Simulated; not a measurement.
The system is LaS.

```
CELL_PARAMETERS angstrom
0.00000 2.92700 2.92700
2.92700 0.00000 2.92700
2.92700 2.92700 0.00000
ATOMIC_POSITIONS crystal
La 0.00000 0.00000 0.00000
S 0.50000 0.50000 0.50000
```

Base run:

| Property | Result |
| --- | --- |
| Program | unnamed code |
| Functional | PBEsol |
| Potentials or basis | built-in PAW |
| Cutoff | 420 eV (not typed: the program's choice for these potentials) |
| k mesh | 8 × 8 × 8 |
| Occupations | fermi-dirac, width 0.05 eV |
| Spin | no spin polarisation |

Its results: band gap on the k mesh none (metal or under the smearing width); pressure -2.1 GPa.

Q: After a change of settings the same cell gave: band gap on the k mesh none (metal or under the smearing width); pressure 2.6 GPa. Which change was it?
A. functional from PBEsol to r2SCAN; cutoff from 420 eV (not typed: the program's choice for these potentials) to 500 eV (not typed: the program's choice for these potentials)
B. functional from PBEsol to BLYP
C. functional from PBEsol to revPBE
D. k mesh from 8 × 8 × 8 to 6 × 6 × 6; spin from no spin polarisation to spin-orbit coupling, no magnetisation; potential files from those of the base run to others of the same set

A: C.

revPBE binds less tightly than PBEsol, so the same cell stands under more pressure.

Caveats: spin-orbit coupling is left out, which moves the levels of the heavy elements; the PAW data sets come from PBE, with cores solved anew for the run's functional, which leaves a small shift of forces and pressure.

Runs at the PBE level aren't shown here.

Time and hardware: 6 timed runs behind this (inputs of 2 atoms) took 1.8 to 21 s of wall time each (median 1.9 s), on 2 threads of Arm Neoverse V1. Among them: revPBE band structure, 1.8 s; BLYP band structure, 1.8 s; PBEsol band structure, 1.9 s; r2SCAN band structure, 5.6 s; PBEsol band structure with spin-orbit coupling, 21 s. The times give a sense of scale, and aren't a controlled comparison. The hosts were shared, and the program was a development build.
